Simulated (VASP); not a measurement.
A run of VASP 6.6.1 is set up as follows.

INCAR

```
PREC = Accurate
ENCUT = 600
EDIFF = 1E-6
ISMEAR = -1
SIGMA = 0.05
LREAL = False
LASPH = True
NELM = 60
ALGO = Fast
ISIF = 3
LWAVE = False
LCHARG = False
GGA = PE
IVDW = 12
IBRION = 2
NSW = 60
EDIFFG = -0.01
```

The input KPOINTS:

```
regular mesh
0
Gamma
  8 8 4
```

File POSCAR:

```
GaAs
1.0
    3.9935904432      0.0000000000      0.0000000000
   -1.9967952216      3.4585507761      0.0000000000
    0.0000000000      0.0000000000      6.5861091900
As Ga
2 2
Direct
    0.6666666667      0.3333333333      0.8740159000
    0.3333333333      0.6666666667      0.3740159000
    0.6666666667      0.3333333333      0.4999841000
    0.3333333333      0.6666666667      0.9999841000
```

Potentials or basis: VASP PAW PBE potentials, release 64 (As, Ga_d).

The run is started by

```bash
$ cat potpaw_PBE.64/As/POTCAR potpaw_PBE.64/Ga_d/POTCAR > POTCAR
$ mpirun -np 1 vasp_std > vasp.out
```

**Question.** What does it give for the relaxed volume?

**Answer.** 22.90 Å³/atom.

**Question.** What does it give for the band gap on the k mesh?

**Answer.** 0.42 eV, direct.

Step by step:
```
step  energy change (eV)  largest force (eV/Å)  pressure (GPa)  volume (Å³)
   1              0.0000                0.0184            0.53        90.97
   2             -0.0007                0.0079           -0.24        91.96
   3             -0.0010                0.0062            0.04        91.59
```

A k mesh can miss the band edges. A hybrid or GW would open this gap; PBE tends to underestimate it.

Time and hardware: the PBE+D3(BJ) cell relaxation behind this (4 atoms in its input) took 2.7 min (wall time) on one MPI rank of Intel Xeon Platinum 8488C (Sapphire Rapids). The host was shared with other jobs.
